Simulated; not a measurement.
Levels of theory for MgZn2O3 (P-3m1)

All numbers come from an electronic-structure code. The values are computed, spin-unpolarised, and not measurements.

The cell is MgZn2O3 (P-3m1) from a database structure; cell and atoms were relaxed with r2SCAN. It is trigonal, P-3m1 (No. 164); a = 3.006 Å, c = 7.343 Å in the conventional setting, 9.58 Å³ an atom. Around Mg lie 6 O at 2.10 Å; around Zn lie 6 O at 2.13–2.14 Å; around O lie 3 Mg at 2.10 Å and 3 Zn at 2.14 Å; around O lie 6 Zn at 2.13 Å.

```yaml
crystal:
  lattice:
    - [3.00571, 0.00000, 0.00000]
    - [-1.50285, 2.60302, 0.00000]
    - [0.00000, 0.00000, 7.34291]
  atoms:
    - { symbol: Mg, position: [0.00000, 0.00000, 0.00000] }
    - { symbol: Zn, position: [0.33333, 0.66667, 0.66829] }
    - { symbol: Zn, position: [0.66667, 0.33333, 0.33171] }
    - { symbol: O, position: [0.33333, 0.66667, 0.16137] }
    - { symbol: O, position: [0.66667, 0.33333, 0.83863] }
    - { symbol: O, position: [0.00000, 0.00000, 0.50000] }
```

Relaxed lattice by functional, symmetry kept:
```json
{"functional": "PBE", "k mesh": "12×12×4", "a (Å)": "3.048", "c (Å)": "7.438", "volume (Å³/atom)": "9.97"}
{"functional": "r2SCAN", "k mesh": "12×12×4", "a (Å)": "3.006", "c (Å)": "7.343", "volume (Å³/atom)": "9.58"}
{"functional": "PBEsol", "k mesh": "12×12×4", "a (Å)": "3.009", "c (Å)": "7.334", "volume (Å³/atom)": "9.58"}
{"functional": "LDA", "k mesh": "12×12×4", "a (Å)": "2.972", "c (Å)": "7.241", "volume (Å³/atom)": "9.23"}
```

Gaps on the r2SCAN cell, each the least over its mesh and the special points:
```json
{"level": "LDA", "k mesh": "12×12×4", "gap (eV)": "1.92", "kind": "direct", "edges": "Γ", "least direct gap (eV)": "1.92", "rough cost": "5 core-seconds"}
{"level": "PBE", "k mesh": "12×12×4", "gap (eV)": "1.97", "kind": "direct", "edges": "Γ", "least direct gap (eV)": "1.97", "rough cost": "6 core-seconds"}
{"level": "r2SCAN", "k mesh": "12×12×4", "gap (eV)": "2.62", "kind": "direct", "edges": "Γ", "least direct gap (eV)": "2.62", "rough cost": "10 core-seconds"}
{"level": "HSE06", "k mesh": "6×6×2", "gap (eV)": "3.76", "kind": "direct", "edges": "Γ", "least direct gap (eV)": "3.76", "rough cost": "70 core-seconds"}
{"level": "DDH-PBE0", "k mesh": "6×6×2", "gap (eV)": "4.21", "kind": "direct", "edges": "Γ", "least direct gap (eV)": "4.21", "rough cost": "4 core-minutes"}
{"level": "PBE0", "k mesh": "6×6×2", "gap (eV)": "4.48", "kind": "direct", "edges": "Γ", "least direct gap (eV)": "4.48", "rough cost": "70 core-seconds"}
{"level": "LC-ωPBE", "k mesh": "6×6×2 alone", "gap (eV)": "9.11", "kind": "direct", "edges": "Γ", "least direct gap (eV)": "9.11", "rough cost": "40 core-seconds"}
```
PBE: smearing of 0.02 eV; the others have fixed occupations.
Wave cutoffs: 420 eV, 500 eV (r2SCAN).
A mesh marked alone had no extra points solved.
Costs come from shared machines and give only the order; PBE's includes the band path. The runs had 4 threads of Intel(R) Xeon(R) 6975P-C (Granite Rapids), on a shared host.

The HSE06 gap is direct at Γ: 3.76 eV.

r2SCAN covers 37 % of the step from PBE to HSE06, while HSE06 needs about 7 times r2SCAN's rough cost (on a coarser mesh). Among these functionals the gap stays direct.

r2SCAN (ground state on 9×9×4): The clamped-ion dielectric constant comes out as 4.07 along x and y, 3.98 along z. Born charges, averaged over directions: Mg +2.18, Zn +2.28, O -2.28 to -2.23 e. PBE (ground state on 9×9×4): ε∞: 4.49 along x and y, 4.37 along z. Born charges, averaged over directions: Mg +2.20, Zn +2.29, O -2.29 to -2.24 e.

On the PBEsol cell (a = 3.009 Å, c = 7.334 Å), with PBEsol: The zone-centre optical frequencies run from 117 to 558 cm⁻¹, none imaginary (the rest of the zone wasn't tested). With the long-range field the highest mode reaches 624 cm⁻¹. The clamped-ion dielectric constant comes out as 4.57 along x and y, 4.44 along z. With the ions relaxed, ε⁰ is 20.8 along x and y, 17.6 along z. Born charges, averaged over directions: Mg +2.19, Zn +2.28, O -2.29 to -2.24 e.
